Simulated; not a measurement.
## Relaxing LiAu

These are results of an electronic-structure code, DFT r2SCAN, scalar-relativistic, plane waves, PAW, not measurements. Run with 500 eV cutoff, 14×14×14 k-mesh, Gaussian smearing of 0.10 eV, no spin polarisation.

What was changed: biaxial strain in the a-b plane, c and atoms relaxed: -4.0 %.

Spin–orbit coupling is left out, which can shift energies with elements as heavy as these.

Input:

```yaml
crystal:
  lattice:
    - [2.966386887, 0.0, 0.0]
    - [0.0, 2.966386887, 0.0]
    - [0.0, 0.0, 3.1641460128]
  atoms:
    - { symbol: Li, position: [0.0, 0.0, 0.0] }
    - { symbol: Au, position: [0.5, 0.5, 0.5] }
basis:
  ecutwfc: 500
kpoints:
  mp_grid: { grid: [14, 14, 14] }
hamiltonian:
  xc: r2scan
scf:
  occupations: { method: gaussian, width: 0.1 }
output:
  forces: true
  stress: true
  eigenvalues: true
relax:
  adjacent_minimum: "off"
  f_tol: 0.008
  max_steps: 40
  cell: { stress_tol: 0.05, fix: [a, b, gamma] }
```

F is the free energy. Steps run on the plane waves of an earlier cell, but the last one, and at times one on the way, on a freshly chosen basis, so a repeated geometry can differ a little in energy. The held parts of the cell keep their stress, so P needn't end at zero.

Steps:

| step | F − F(1) (eV) | largest force component (eV/Å) | V (Å³/atom) | P (GPa) |
| --- | --- | --- | --- | --- |
| 1 | 0.0000 | 0.000 | 13.921 | 4.52 |
| 2 | -0.0209 | 0.000 | 14.479 | 1.59 |
| 3 | -0.0239 | 0.000 | 14.783 | 0.27 |
| 4 | -0.0246 | 0.000 | 14.783 | 0.28 |
| 5 | -0.0246 | 0.000 | 14.797 | 0.23 |
| 6 | -0.0246 | 0.000 | 14.797 | 0.23 |

Relaxed structure:

```cif
data_structure
_symmetry_space_group_name_H-M 'P 1'
_symmetry_Int_Tables_number 1
_cell_length_a 2.9664
_cell_length_b 2.9664
_cell_length_c 3.3632
_cell_angle_alpha 90.000
_cell_angle_beta 90.000
_cell_angle_gamma 90.000
_cell_volume 29.59
loop_
_atom_site_label
_atom_site_type_symbol
_atom_site_fract_x
_atom_site_fract_y
_atom_site_fract_z
_atom_site_occupancy
Li1 Li 0.00000 0.00000 0.00000 1
Au1 Au 0.50000 0.50000 0.50000 1
```

The structure is tetragonal, space group P4/mmm (No. 123). The conventional cell has a = 2.966 Å, b = 2.966 Å, c = 3.363 Å, α = 90.00°, β = 90.00°, γ = 90.00°. Li (site symmetry 4/mmm) has 8 Au at 2.69 Å and 4 Li at 2.97 Å as nearest neighbours. Around Au (site symmetry 4/mmm) lie 8 Li at 2.69 Å and 4 Au at 2.97 Å.

The run converged. The run took roughly 80 core-seconds.